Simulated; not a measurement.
Crystal: MnSe.

```
Se Mn
1.0
     0.00000    2.91000    2.91000
     2.91000    0.00000    2.91000
     2.91000    2.91000    0.00000
Se Mn
1 1
Direct
  0.75000 0.75000 0.75000
  0.00000 0.00000 0.00000
```

Base run:

* Program: an electronic-structure code
* Functional: PBEsol
* Potentials or basis: all-electron LAPW, scalar-relativistic
* Cutoff: 285 eV
* Density cutoff: 1142 eV
* Basis error allowed: 0.001 eV/atom
* k mesh: 8 × 8 × 8
* Occupations: fermi-dirac, width 0.05 eV
* Spin: collinear spin, ferromagnetic start
* Starting moments: [0.0, 4.0] μB

Its results: pressure -0.3 GPa; net moment 4.87 μB per cell; site moments Se +0.10; Mn +4.35 μB.

**Question.** After a change of settings the same cell gave: pressure -3.2 GPa; net moment 4.79 μB per cell; site moments Se +0.11; Mn +4.27 μB. Which change was it?
A. hubbard terms from none to Mn d U = 2 eV
B. potentials or basis from all-electron LAPW, scalar-relativistic to all-electron LAPW, inner shells corrected to Dirac's equation
C. potentials or basis from all-electron LAPW, scalar-relativistic to all-electron PAW datasets made for the crystal
D. functional from PBEsol to LDA

**Answer.** D.

LDA binds more tightly than PBEsol, so the same cell stands under less pressure.

Caveats: a cell with one magnetic atom can't hold antiferromagnetic order, which such compounds often take.

Not every run made on this cell is shown here.

Timing: 10 timed runs behind this (inputs of 2 atoms) needed 6.1 to 53 s of wall time each (median 23 s), on 2 threads of various AMD EPYC, Arm Neoverse and Intel Xeon processors. Of these: LDA band structure, 26 s; PBEsol band structure (5 runs), 6.1 to 53 s each. The times give a sense of scale, and aren't a controlled comparison. The hosts were shared, and the program was a development build.
